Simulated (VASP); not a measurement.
Write the native input for VASP 6.6.1 that does the following.

* Task: relaxation of cell and atoms
* Functional: LDA
* Potentials or basis: VASP PAW LDA potentials, release 64 (Zr_sv, B)
* Cutoff: 600 eV
* k mesh: 8 × 8 × 8
* Occupations: fermi-dirac, width 0.05 eV
* Spin: no spin polarisation
* Ladder: gaps
* Further INCAR settings: ALGO = Fast; EDIFF = 1e-06; IBRION = 2; EDIFFG = -0.02; NSW = 60; ISIF = 3

The structure of ZrB lies in POSCAR:

```
ZrB
1.0
    0.0000000000      2.3250000000      2.3250000000
    2.3250000000      0.0000000000      2.3250000000
    2.3250000000      2.3250000000      0.0000000000
Zr B
1 1
Direct
    0.0000000000      0.0000000000      0.0000000000
    0.5000000000      0.5000000000      0.5000000000
```

These files were run (other wordings do the same):

INCAR

```
ALGO = Fast
EDIFF = 1E-6
EDIFFG = -0.02
ENCUT = 600
GGA = CA
IBRION = 2
ISIF = 3
ISMEAR = -1
LASPH = T
LCHARG = F
LREAL = F
LWAVE = F
NELM = 100
NSW = 60
PREC = Accurate
SIGMA = 0.05
```

KPOINTS

```
k-points
0
Gamma
  8 8 8
```

Potentials or basis: VASP PAW LDA potentials, release 64 (Zr_sv, B).

Command:

```console
$ cat potpaw_LDA.64/Zr_sv/POTCAR potpaw_LDA.64/B/POTCAR > POTCAR
$ mpirun -np 1 vasp_std > vasp.out
```

It gave:

* Relaxed volume: 14.13 Å³/atom
* Relaxed cell: a = 3.419 Å, b = 3.419 Å, c = 3.419 Å, α = 60.00°, β = 60.00°, γ = 60.00°
* Space group after relaxing (to 0.05 Å): Fm-3m (No. 225)
* Energy gained by relaxing: 114.8 meV/atom
* Ionic steps: 4
* Pressure after relaxing: 0.0 GPa
* Band gap on the k mesh: none (metal or under the smearing width)

Caveat: the volume moved by +12 % from the deposited cell, more than functionals usually miss.

Wall time 59 s on 1 thread of Intel(R) Xeon(R) Platinum 8488C (Sapphire Rapids) (shared host), peak memory 0.15 GiB.
